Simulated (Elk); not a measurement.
GaP in Elk: the effect of functional

The system is GaP.

```xyz
2
Lattice="0.0000 2.7252 2.7252 2.7252 0.0000 2.7252 2.7252 2.7252 0.0000" Properties=species:S:1:pos:R:3 pbc="T T T"
Ga    0.0000    0.0000    0.0000
P     4.0879    4.0879    4.0879
```

Alike in all runs:

```yaml
Program: Elk 11.2.3 (patched build)
Task: band structure
Potentials_or_basis: APW+lo
rgkmax: 8
k_mesh: 8 × 8 × 8
Occupations: fermi-dirac, width 0.05 eV
Spin: no spin polarisation
```

```tsv
functional	gap on the mesh (eV)
PBE	?
LDA	1.49
PBEsol	1.51
```

What does the run with functional PBE give?

gap on the mesh 1.64 eV.

Caveats: some core charge leaks from the spheres.

A k mesh can miss the band edges.

Cost: 3 timed runs behind this (inputs of 2 atoms) took 20 to 22 s of wall time each, on 2 threads of Intel Xeon Platinum 8488C (Sapphire Rapids). The hosts were shared with other jobs.
